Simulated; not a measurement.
CaTiO3 (Perovskite):

```
CELL_PARAMETERS angstrom
2.65100 -2.68300 0.00000
2.65100 2.68300 0.00000
0.00000 0.00000 3.77700
ATOMIC_POSITIONS crystal
Ti 0.00000 0.00000 0.50000
Ca 0.50000 0.50000 0.00000
O 0.50000 0.00000 0.50000
O 0.00000 0.50000 0.50000
O 0.00000 0.00000 0.00000
```

```yaml
Program: an electronic-structure code
Task: single point
Functional: PBE
Potentials_or_basis: built-in PAW
Cutoff: "420 eV (not typed: the program's choice for these potentials)"
k_mesh: 7 × 7 × 7
Occupations: fermi-dirac, width 0.05 eV
Spin: no spin polarisation
```

On this cell: pressure 18.0 GPa; largest force under 0.003 eV/Å; band gap on the k mesh 2.08 eV, indirect (least direct gap 2.38 eV).

The same run follows on a disturbed copy (atoms moved at random, drawn with an rms of 0.05 Å):

```
CELL_PARAMETERS angstrom
2.65100 -2.68300 0.00000
2.65100 2.68300 0.00000
0.00000 0.00000 3.77700
ATOMIC_POSITIONS crystal
Ti 0.00876 0.99214 0.50269
Ca 0.49406 0.49855 0.00641
O 0.50912 0.00181 0.49654
O 0.99990 0.51130 0.50635
O 0.98895 0.98987 0.98607
```

Task: What does the disturbed cell give?

Result: The energy moves by +21.4 meV/atom; pressure 19.2 GPa; largest force 1.513 eV/Å; band gap on the k mesh 2.19 eV, indirect (least direct gap 2.54 eV).

Forces in eV/Å, atoms in the order of the input:
```
Ti   0.483  0.409 -0.455
Ca   0.157 -0.145 -0.082
O   -0.287  0.811 -0.385
O   -0.848 -1.177 -0.429
O    0.495  0.102  1.351
```

Stress tensor (GPa, compression positive):
```
20.37  0.78  0.13
 0.78 18.07  0.24
 0.13  0.24 19.03
```

Caveats: odd divisions of the mesh miss points on the zone boundary, where band edges often lie, so the gap on the mesh can be too wide; so large a pressure means that the cell lies far from this level's equilibrium, or that cutoff or potentials fall short (some runs).

A k mesh can miss the band edges.

Timing: of two timed runs behind this (PBE single point; inputs of 5 atoms), the shorter needed 2.3 s of wall time and the longer 10 s, on 2 threads of Arm Neoverse V2. Launch command: `dft run input.yaml --threads 2 --pin off --max-ram 5120MiB --backend cpu --events-out ev --progress --plain --runs-dir out`. The hosts were shared with other jobs. The program was a development build.
